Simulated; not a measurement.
**GeAs under changes of volume**

One of the cells (21.107 Å³/atom); the others are scaled copies at fixed shape and fractional positions:

```
As Ge
1.0
    -1.86660    1.86660    3.02904
     1.86660   -1.86660    3.02904
     1.86660    1.86660   -3.02904
As Ge
1 1
Direct
  0.41595 0.41595 0.00000
  0.99805 0.99805 0.00000
```

Measurements of this composition are mostly on another form, of space group No. 12.

| Item | Value |
| --- | --- |
| Program | unnamed code |
| Functional | PBE |
| Potentials or basis | all-electron LAPW, scalar-relativistic |
| Cutoff | 311 eV (chosen from the basis error) |
| Basis error allowed | 0.0005 eV/atom |
| k mesh | 10 × 10 × 10 |
| Occupations | fermi-dirac, width 0.05 eV |
| Spin | no spin polarisation |

```tsv
volume (Å³/atom)	energy over the lowest point (meV/atom)	pressure (GPa)	largest force (eV/Å)
19.841	17.12	4.8	0.136
20.263	?	?	?
20.685	1.51	1.3	0.030
21.107	0.00	-0.1	0.019
21.530	2.10	-1.4	0.064
21.952	7.43	-2.6	0.107
22.374	15.64	-3.6	0.147
```

Q: What does the run at 20.263 Å³/atom give?

A: Energy over the lowest point 7.06 meV/atom; pressure 3.0 GPa; largest force 0.082 eV/Å.

Worked out: A Birch-Murnaghan fit of order 3 (a polynomial in V^(-2/3)) to the other rows has its minimum at 21.07 Å³/atom with B0 = V·E''(V) = 69 GPa and B' = 4.6 at fixed shape and positions, which overstates the stiffness. It gives 7.06 meV/atom at 20.263 Å³/atom, against the run's 7.06, and -dE/dV = 2.9 GPa, against 3.0.

Energies are extrapolated to zero smearing.

Timing: 7 timed runs behind this (PBE single point; inputs of 2 atoms) took 28 to 31 s of wall time each (median 31 s), on one thread of Intel Xeon 6975P-C (Granite Rapids). Launch command: `dft run input.yaml --threads 1 --pin off --max-ram 2560MiB --backend cpu --events-out ev --progress --plain --runs-dir out`. The hosts were shared, so the times are rough. The program was a development build.
